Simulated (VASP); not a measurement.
Write the native input for VASP 6.6.1 that does the following.

| Quantity | Value |
| --- | --- |
| Task | single point |
| Functional | PBE |
| Potentials or basis | VASP PAW PBE potentials, release 64 (Ni, Ti_sv) |
| Cutoff | 520 eV |
| k mesh | 9 × 9 × 9 |
| Occupations | fermi-dirac, width 0.05 eV |
| Spin | collinear spin, typed start |
| Starting moments | [1.0, 1.0] μB |
| Dipole correction | no |
| Further INCAR settings | ALGO = Fast; EDIFF = 1e-07; NBANDS = 22 |

The structure of TiNi lies in POSCAR:

```
TiNi
1.0
    2.9680113906      0.0000000000      0.0000000000
    0.0000000000      2.9680113906      0.0000000000
    0.0000000000      0.0000000000      2.9680113906
Ni Ti
1 1
Direct
    0.0000000000      0.0000000000      0.0000000000
    0.5000000000      0.5000000000      0.5000000000
```

The cell comes from a database or a generator and needn't be the stable form of this composition.

The cell isn't the ideal one: volume scaled by 0.98.

One way to write it, as run:

INCAR

```
  ALGO = Fast
  EDIFF = 1E-7
  ENCUT = 520
  GGA = PE
  ISIF = 2
  ISMEAR = -1
  ISPIN = 2
  LASPH = True
  LCHARG = False
  LMAXMIX = 4
  LORBIT = 11
  LREAL = False
  LWAVE = False
  MAGMOM = 1 1
  NBANDS = 22
  NELM = 150
  PREC = Accurate
  SIGMA = 0.05
```

KPOINTS

```
k-points
0
Gamma
  9 9 9
```

Potentials or basis: VASP PAW PBE potentials, release 64 (Ni, Ti_sv).

Run with:

```console
$ cat potpaw_PBE.64/Ni/POTCAR potpaw_PBE.64/Ti_sv/POTCAR > POTCAR
$ mpirun -np 1 vasp_std > vasp.out
```

It gave:

The pressure is 7.2 GPa and the band gap on the k mesh is none (metal or under the smearing width). The net moment is 0.00 μB per cell and the valence electrons inside the program's atomic spheres are Ni 9.41; Ti 10.29.

Wall time 110 s on 1 thread of AMD EPYC 7571, with other jobs on the host, peak memory 0.13 GiB.
